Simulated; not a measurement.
# ZrO2: the cost of one run

Computed with an electronic-structure code (DFT PBE, scalar-relativistic, plane waves, PAW, unless a step's input says otherwise).

The COD entry's cell or inner coordinates are ideal or old and differ from later refinements, so a difference from it is no clean test against experiment.

7 further runs of the same task are left out: 7 set aside as unsound or not needed.

## (1) The structure to begin with

The structure is cubic, space group Fm-3m (No. 225). The conventional cell has a = 5.116 Å, b = 5.116 Å, c = 5.116 Å, α = 90.00°, β = 90.00°, γ = 90.00°. Around Zr (site symmetry m-3m) lie 8 O at 2.22 Å. Around O (site symmetry -43m) lie 4 Zr at 2.22 Å.

Structure file:

```
Zr O
1.0
     0.00000    2.55808    2.55808
     2.55808    0.00000    2.55808
     2.55808    2.55808    0.00000
Zr O
1 2
Direct
  0.00000 0.00000 0.00000
  0.25000 0.25000 0.25000
  0.75000 0.75000 0.75000
```

This cell was relaxed beforehand with the same method: volume 11.16 Å³/atom, gap on the mesh 3.32 eV.

## (2) What is varied

The energy is mapped over two homogeneous strains (x along [1 0 0], y along [0 1 0], z along [0 0 1] of the conventional cell).

- strain +e along x and -e along y: 9 values from −11.00 to 11.00 %
- strain +e along z and -e/2 along x and y: 9 values from −4 to 4 %

Nothing else is relaxed (symmetry fixes all fractional coordinates). Energies count from the relaxed crystal. Points are written as (first, second).

## (3) Point (−8.25 %, −4 %)

input.yaml reads:

```yaml
crystal:
  lattice:
    - [0.0, 2.8202877959, 2.4557608019]
    - [2.3982039081, 0.0, 2.4557608019]
    - [2.3982039081, 2.8202877959, 0.0]
  atoms:
    - { symbol: Zr, position: [0.0, 0.0, 0.0] }
    - { symbol: O, position: [0.25, 0.25, 0.25] }
    - { symbol: O, position: [0.75, 0.75, 0.75] }
basis:
  ecutwfc: 520.0
kpoints:
  mp_grid: { grid: [8, 8, 8] }
hamiltonian:
  xc: pbe
scf:
  occupations: { method: gaussian, width: 0.05 }
output:
  forces: true
  stress: true
  eigenvalues: true
  write_density: true
  write_potential: true
  elf: true
  volumetric_format: npy
```

Command:

```bash
> dft run input.yaml --threads 1 --pin off --max-ram 2048MiB --backend cpu --events-out ev --progress --plain --runs-dir out
```

What time and memory should one allow on 1 thread of Arm Neoverse V2, shared host?

About 3.9 s, with a peak of 0.35 GiB.
